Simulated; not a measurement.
# Fe2O3 (Hematite) (R-3c): a series of runs

Aim: see how the results for Fe2O3 (Hematite) move with the level of theory and the settings. Levels: PBE, PBE+D4. Tasks: single point, relaxation of cell and atoms.

Program: an electronic-structure code. These are calculated values, not measurements. Logs are shortened: lines on timing, memory, paths and dates and some standing lists are left out, and cuts for length are marked.

### 1 Starting point

The structure is trigonal, space group R-3c (No. 167). Conventional cell: a = 5.038 Å, b = 5.038 Å, c = 13.772 Å, α = 90.00°, β = 90.00°, γ = 120.00°. Fe (site symmetry 3) has 6 O at 1.95 to 2.12 Å as nearest neighbours. O (site symmetry 2) is surrounded by 4 Fe at 1.95 to 2.12 Å.

### 2 Single point, PBE, collinear spin, ferromagnetic start

Contents of input.yaml:

```yaml
crystal:
  lattice:
    - [2.519, 1.4543453281, 4.5906666667]
    - [-2.519, 1.4543453281, 4.5906666667]
    - [0.0, -2.9086906562, 4.5906666667]
  atoms:
    - { symbol: Fe, position: [0.3553, 0.3553, 0.3553], spin: 3.0 }
    - { symbol: Fe, position: [0.1447, 0.1447, 0.1447], spin: 3.0 }
    - { symbol: Fe, position: [0.6447, 0.6447, 0.6447], spin: 3.0 }
    - { symbol: Fe, position: [0.8553, 0.8553, 0.8553], spin: 3.0 }
    - { symbol: O, position: [0.5559, 0.25, 0.9441] }
    - { symbol: O, position: [0.25, 0.9441, 0.5559] }
    - { symbol: O, position: [0.9441, 0.5559, 0.25] }
    - { symbol: O, position: [0.4441, 0.75, 0.0559] }
    - { symbol: O, position: [0.75, 0.0559, 0.4441] }
    - { symbol: O, position: [0.0559, 0.4441, 0.75] }
hamiltonian:
  xc: pbe
  pseudopotentials: { kind: paw }
magnetization:
  spin_polarized: true
kpoints:
  mp_grid: { grid: [7, 7, 7] }
scf:
  occupations: { method: gaussian, width: 0.011 }
output:
  forces: true
  stress: true
  eigenvalues: true
  write_density: true
  write_potential: true
  elf: true
  volumetric_format: npy
```

Potentials or basis: built-in PAW.

On the command line:

```
$ dft run input.yaml --threads 4 --pin off --max-ram 11264MiB --backend cpu --events-out ev --progress --plain --runs-dir out
```

The log of the run:

```text
Warning: RAYON_NUM_THREADS=4 ignored (pool sized by the plan → 4); use --threads N
Engine: dft, x86_64-unknown-linux-gnu
Pseudopotentials: kind: paw
Pseudopotential: Fe, paw, valence charge 16, recommended cutoff 420 eV (normal), Fe.paw
Pseudopotential: O, paw, valence charge 6, recommended cutoff 420 eV (normal), O.paw
Functional definition: PBE
  parameter kappa = 0.804
  parameter beta = 0.06672455060314922
  exchange = pbe_x(kappa = kappa, mu = beta*pi^2/3)
  correlation = pbe_c(beta = beta)
Crystal: 10 atoms, lattice volume = 100.907 Å³
Basis set: ecut = 420 eV, 1947 PW (Γ), exchange–correlation on 80×80×80 points (8 copies of the dense FFT grid, shifted against one another)
Bands: 68, of which v1, the nominal top of the filled ones, is band 50 counted from 1 (49 counted from 0)
Symmetry: 12 space group operations
Space group: R-3c (ITA 167), of the structure as read, at distance tolerance 4.7e-5 Å
Magnetic group: BNS 167.103 (UNI 1333), of the structure as read, at distance tolerance 4.7e-5 Å
k-points: 44 of 343
Non-local potential: Fe, projectors of the file, l = 0: 3, l = 1: 2, l = 2: 3, l = 3: 1
Non-local potential: O, projectors of the file, l = 0: 2, l = 1: 2, l = 2: 1
PAW form: soft (Blöchl's): semilocal exchange-correlation on the pseudo side does not see the compensation charge
PAW one-centre angular grid: Fe, 590 points (default); XC on 64 Gauss nodes
PAW one-centre angular grid: O, 110 points (default); XC on 64 Gauss nodes
Initial density: superposition of atomic densities (chi_scale 0.1, normalization cell, long waves kept (reshape's long-wave potential 0.00 eV rms))
[... 39 lines left out ...]
Free energy (F): -21322.526721 eV
Harris-Foulkes:  -21322.526721 eV  (|F-HF|=1.54e-9)
Internal energy: -21322.525929 eV  (E = F + TS)
E sigma→0 (E₀):  -21322.526325 eV
Entropy (-TS):   -0.000793 eV (-0.079 meV/atom)
Fermi energy:    11.549250 eV
--- Per-component energies (eV) ---
  E_band       = -1296.208287
  E_kinetic    = 2402.258204
  E_local      = -12147.333489  (includes V_loc(G=0)·N_el)
  E_nonlocal   = 1185.286710
  E_hartree    = 4909.623058
  E_xc         = -900.383907
  E_vxc        = -1153.700667  (∫ρ·V_xc dr)
  E_paw        = -6411.747311  (= ΣΔE_a)
  E_vpaw       = -1401.988062  (= ΣTr[D̂ρ^β])
  E_aug_tail   = 0.018446  (compensation charges beyond the density's cutoff)
  E_ewald      = -10360.247639
  E_smearing   = -0.000793  (= −TS)
  E_closure    = 0.000000  (closes the sum)
  Σ components = -21322.526721   (vs F -21322.526721, Δ=0.00e0)
--- Forces (eV/Å), atoms counted from 1 ---
  atom   1  Fe    -0.00000000    -0.00000000    -0.89800954
  atom   2  Fe    -0.00000000     0.00000000     0.89800954
  atom   3  Fe     0.00000000     0.00000000     0.89800954
  atom   4  Fe     0.00000000    -0.00000000    -0.89800954
  atom   5  O      0.05718714     0.09905103    -0.00000000
  atom   6  O      0.05718714    -0.09905103     0.00000000
  atom   7  O     -0.11437428     0.00000000     0.00000000
  atom   8  O     -0.05718714    -0.09905103     0.00000000
  atom   9  O     -0.05718714     0.09905103    -0.00000000
  atom  10  O      0.11437428     0.00000000     0.00000000
  max |Σ_I F_I| component: 2.22e-16 eV/Å
--- Stress (GPa, compression-positive) ---
       -4.150242      -0.000000       0.000000
        0.000000      -4.150242       0.000000
        0.000000       0.000000      -4.419320
  P = ⅓ Tr σ = -4.2399 GPa (-42.399 kbar)
--- Band table (eV; the first three rows and the last of 88) ---
  k-point 0 ↑: bands = ["-78.4468", "-78.4441", "-78.4426", "-78.4404", "-44.5059", "-44.4989", "-44.4756", "-44.4749", "-44.4565", "-44.4565", "-44.4542", "-44.4542", "-44.4332", "-44.4332", "-44.4283", "-44.4283", "-8.6252", "-7.1113", "-7.0289", "-7.0289", "-7.0041", "-7.0041", "3.7751", "4.7462", "4.7462", "4.7838", "4.7838", "4.8403", "5.5386", "5.5386", "5.6831", "5.8383", "5.8383", "6.7083", "7.0040", "7.0040", "7.2672", "7.6773", "7.8465", "7.8465", "8.1984", "8.1984", "8.3945", "8.5010", "8.5010", "8.5564", "8.5967", "8.5967", "9.2745", "9.8665", "9.8665", "10.0851", "10.4226", "10.4226", "10.8365", "10.8365", "11.7223", "11.7223", "12.2745", "12.2745", "15.2797", "19.2725", "21.3837", "21.9043", "22.5728", "22.6221", "22.6221", "23.1499"]
  k-point 1 ↑: bands = ["-78.4466", "-78.4440", "-78.4427", "-78.4406", "-44.5055", "-44.4991", "-44.4758", "-44.4753", "-44.4565", "-44.4563", "-44.4545", "-44.4531", "-44.4327", "-44.4326", "-44.4303", "-44.4283", "-8.5488", "-7.1529", "-7.0578", "-7.0457", "-7.0199", "-7.0009", "3.8444", "4.6077", "4.6791", "4.8133", "4.8158", "4.8706", "5.5356", "5.5759", "5.6808", "5.7884", "5.9437", "6.6570", "6.8554", "7.1311", "7.3983", "7.6839", "7.7688", "7.9514", "8.1583", "8.2487", "8.3346", "8.4531", "8.5329", "8.5573", "8.6265", "8.7719", "9.2324", "9.7453", "9.7635", "9.9736", "10.4187", "10.4844", "10.8833", "10.9581", "11.6877", "11.7109", "12.1306", "12.1640", "15.6818", "19.5943", "21.0847", "21.3865", "21.8949", "22.1092", "22.9635", "23.0410"]
  k-point 2 ↑: bands = ["-78.4460", "-78.4438", "-78.4430", "-78.4411", "-44.5044", "-44.4997", "-44.4763", "-44.4763", "-44.4567", "-44.4566", "-44.4539", "-44.4492", "-44.4351", "-44.4326", "-44.4310", "-44.4282", "-8.3330", "-7.3508", "-7.0736", "-7.0727", "-7.0439", "-7.0063", "3.9768", "4.5052", "4.5763", "4.7919", "4.8719", "4.9591", "5.4786", "5.6031", "5.6137", "5.9300", "6.1574", "6.4158", "6.7880", "7.0881", "7.5083", "7.6160", "7.7627", "7.8112", "8.1508", "8.1649", "8.4787", "8.5651", "8.6467", "8.7025", "8.8341", "9.0038", "9.1239", "9.4298", "9.5370", "9.7950", "10.5595", "10.6046", "11.0029", "11.1865", "11.5852", "11.6094", "11.8244", "11.8928", "16.6704", "20.1657", "20.4765", "20.6489", "21.0449", "21.8998", "22.9770", "23.2689"]
  k-point 43 ↓: bands = ["-74.7393", "-74.7391", "-74.7349", "-74.7348", "-40.8822", "-40.8807", "-40.8759", "-40.8744", "-40.8507", "-40.8493", "-40.8471", "-40.8449", "-40.8123", "-40.8115", "-40.7864", "-40.7862", "-7.6304", "-7.5272", "-6.7774", "-6.7336", "-6.6792", "-6.6500", "5.2096", "5.2930", "5.5744", "5.6757", "6.0432", "6.1128", "6.1535", "6.3220", "6.5932", "6.6715", "6.8297", "6.8834", "7.9565", "8.0559", "8.2596", "8.3813", "8.5430", "8.7134", "11.4624", "11.4629", "11.5257", "11.5542", "11.7369", "11.8350", "11.8754", "11.9448", "11.9941", "12.0636", "12.2638", "12.3261", "13.1226", "13.2050", "13.3728", "13.4881", "13.7669", "13.9243", "14.1455", "14.2036", "18.5472", "18.8317", "22.1038", "22.3432", "22.7329", "23.1505", "23.3812", "23.9055"]
```

v_z.tsv:

```text
# z_ang	v_es[eV]	v_tot_up[eV]	v_tot_dn[eV]
# format = dft-planar-average/11
# xc	pbe
# density_cutoff_ev	1680
# datasets	Fe=:simpson_from_first_knot:soft	O=:simpson_from_first_knot:soft
# lattice	2.519000000	1.454345328	4.590666667
# lattice	-2.519000000	1.454345328	4.590666667
# lattice	0.000000000	-2.908690656	4.590666667
# sites	10
# site	26	0.000000000	0.000000000	4.893191600
# site	26	0.000000000	0.000000000	1.992808400
# site	26	0.000000000	0.000000000	8.878808400
# site	26	0.000000000	0.000000000	11.779191600
# site	8	0.770562100	-1.574037949	8.033666667
# site	8	-1.748437900	0.119692621	8.033666667
# site	8	0.977875800	1.454345328	8.033666667
# site	8	-0.770562100	1.574037949	5.738333333
# site	8	1.748437900	-0.119692621	5.738333333
# site	8	-0.977875800	-1.454345328	5.738333333
0.000000	5.033369e0	-6.620757e0	-6.174735e0
0.135865	5.087831e0	-6.565253e0	-6.131466e0
0.271729	5.261742e0	-6.394286e0	-5.985636e0
0.407594	5.505409e0	-6.159136e0	-5.766074e0
0.543458	5.608468e0	-6.064151e0	-5.669958e0
0.679323	5.462768e0	-6.223341e0	-5.822945e0
[... 32 lines left out ...]
5.162855	5.261742e0	-6.394286e0	-5.985636e0
5.298719	5.087831e0	-6.565253e0	-6.131466e0
```

Run time: 69 s. Hardware: 4 threads of Intel Xeon at 2.70GHz, shared host; peak memory 1.9 GiB.

What came out:

```
Free energy            : -21322.5267 eV
Pressure               : -4.2 GPa
Largest force          : 0.898 eV/Å
Band gap on the k mesh : none (metal or under the smearing width)
Net moment             : 14.05 μB per cell
Absolute moment        : 14.06 μB per cell
Site moments           : Fe +2.93; O +0.16 μB
```

Forces in eV/Å, atoms in the order of the input:
```
Fe   0.000  0.000 -0.898
Fe   0.000  0.000  0.898
Fe   0.000  0.000  0.898
Fe   0.000  0.000 -0.898
O    0.057  0.099  0.000
O    0.057 -0.099  0.000
O   -0.114  0.000  0.000
O   -0.057 -0.099  0.000
O   -0.057  0.099  0.000
O    0.114  0.000  0.000
```

Stress tensor (GPa, compression positive):
```
-4.15  0.00  0.00
 0.00 -4.15  0.00
 0.00  0.00 -4.42
```

Levels at points of the mesh, in eV from the Fermi level:
Spin up:
```
           k point  band 55  band 56  band 57  band 58  band 59  band 60
(0.00, 0.00, 0.00)    -0.71    -0.71     0.17     0.17     0.73     0.73
```
Spin down:
```tsv
k point	band 40	band 41	band 42	band 43	band 44	band 45	band 46	band 47
(0.00, 0.00, 0.00)	-2.53	-0.26	-0.26	-0.21	0.06	0.06	0.09	0.09
```

Caveat: the magnetic or orbital state may not be the lowest; the pressure holds a Pulay correction of +0.7 GPa for the finite cutoff; semilocal functionals often make such compounds metallic where correlation or magnetic order opens a gap, which also shifts bond lengths; only a ferromagnetic start was run, and an antiferromagnetic order may lie lower in energy. With open d or f shells a metallic result of PBE can be an artefact of self-interaction; +U or a hybrid may open a gap.

(Part 1 of 2 ends here.)
